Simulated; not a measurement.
**LaP: a sweep of one setting**

```yaml
crystal:
  lattice:
    - [0.00000, 3.01250, 3.01250]
    - [3.01250, 0.00000, 3.01250]
    - [3.01250, 3.01250, 0.00000]
  atoms:
    - { symbol: La, position: [0.00000, 0.00000, 0.00000] }
    - { symbol: P, position: [0.50000, 0.50000, 0.50000] }
```

Atoms are numbered in the order listed.

The cell is COD entry 1538844, as deposited and not checked against the literature; nothing was relaxed.

Spin–orbit coupling is left out, though it moves levels of the heavy atoms by tenths of an eV or more.

These are results of DFT, PBE, all-electron LAPW, scalar-relativistic, not measurements.

The runs use a Γ-centred 10×10×10 k mesh, Fermi–Dirac smearing of 0.03 eV, basis error target 1 meV/atom, no spin polarisation. One setting is then changed at a time.

```json
{"basis error target (meV/atom)": "1 (base)", "free energy less the base's (meV/atom)": "0.0", "P (GPa)": "1.05", "cutoff chosen (eV)": "152"}
{"basis error target (meV/atom)": "3", "free energy less the base's (meV/atom)": "?", "P (GPa)": "1.06", "cutoff chosen (eV)": "133"}
{"basis error target (meV/atom)": "10", "free energy less the base's (meV/atom)": "2.2", "P (GPa)": "1.06", "cutoff chosen (eV)": "114"}
{"basis error target (meV/atom)": "30", "free energy less the base's (meV/atom)": "?", "P (GPa)": "1.06", "cutoff chosen (eV)": "98"}
{"basis error target (meV/atom)": "0.1", "free energy less the base's (meV/atom)": "-0.3", "P (GPa)": "1.05", "cutoff chosen (eV)": "195"}
```

**Question.** Give the missing entry: row "3", column "free energy less the base's (meV/atom)".

**Answer.** 0.5.

**Question.** Give the missing entry: row "30", column "free energy less the base's (meV/atom)".

**Answer.** 7.2.

Timing: 5 timed runs behind this (inputs of 2 atoms) needed 1.6 to 19 s of wall time each (median 2.2 s), on one thread of AMD EPYC 9R45 (Zen 5) or Arm Neoverse V1. Launch command: `dft run input.yaml --threads 1 --pin off --max-ram 2048MiB --backend cpu --events-out ev --progress --plain --runs-dir out`. The hosts were shared, and the program was a development build.
